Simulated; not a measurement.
Input and command of a calculation (plane waves; scalar-relativistic PAW potentials unless the input names others):

```yaml
crystal:
  lattice:
    - [3.1517989841, 0.0, 0.0]
    - [-1.5758994921, 2.7295379879, 0.0]
    - [0.0, 0.0, 5.1384824027]
  atoms:
    - { symbol: Ga, position: [0.6666666667, 0.3333333333, 0.4992976319] }
    - { symbol: Ga, position: [0.3333333333, 0.6666666667, 0.9992976319] }
    - { symbol: "N", position: [0.6666666667, 0.3333333333, 0.8757023681] }
    - { symbol: "N", position: [0.3333333333, 0.6666666667, 0.3757023681] }
basis:
  ecutwfc: 420
kpoints:
  mp_grid: { grid: [12, 12, 6] }
hamiltonian:
  xc: lda
scf:
  occupations: { method: gaussian, width: 0.02 }
  max_iter: 2
output:
  forces: true
  eigenvalues: true
  stress: true
```

```bash
dft run input.yaml --threads 4 --pin off --max-ram 8192MiB --backend cpu --events-out ev --progress --plain --runs-dir out
```

Abridged log:
```
Basis set: ecut = 420 eV, 845 PW (Γ)
Bands: 22, of which v1, the nominal top of the filled ones, is band 18 counted from 1 (17 counted from 0)
Symmetry: 12 space group operations
k-points: 76 of 864 (time reversal used)
SCF iter   1: F=—  HF=-8164.212421 eV  |F-HF|=—  |Δ(HF+E_count)|=         —  Δρ=1.36e-2  dr2=7.64e-2  ethr=1.77e-3  ⟨swp⟩=4.1  Hψ=15530  notcnv=0
SCF iter   2: F=—  HF=-8164.190466 eV  |F-HF|=—  |Δ(HF+E_count)|=   2.20e-2  Δρ=3.62e-3  dr2=3.34e-3  ethr=2.12e-4  ⟨swp⟩=3.1  Hψ=10106  notcnv=0
```

**Question.** What is wrong with this input?

**Answer.** The fault is too few SCF iterations (scf.max_iter: not typed → 2, the first being the value of the sound run). Setting it back cures it. The log, from which this was withheld above, says: «Error: did not converge after 2 iterations: dr2 = 3.34e-3 (threshold 1.00e-7), under the density mixer `msr1`, which `scf.mixing.algorithm: auto` chose by the deck's other keys (type `scf.mixing.algorithm: msr1` to keep it); raise `scf.max_iter`, which need not help a stalled SCF, or adjust the mixing (`scf.mixing`) or, under a smearing, its width (`scf.occupations.width` …» The run stopped without converging. A reference run on usual settings, whose relaxation ended at this geometry, converged, and the end of its own relaxation has pressure -0.01 GPa, largest force 0.000 eV/Å, gap on the mesh 2.13 eV.

It took 7 s on 4 threads of AMD EPYC (Zen 3) (shared host), peak memory 0.38 GiB.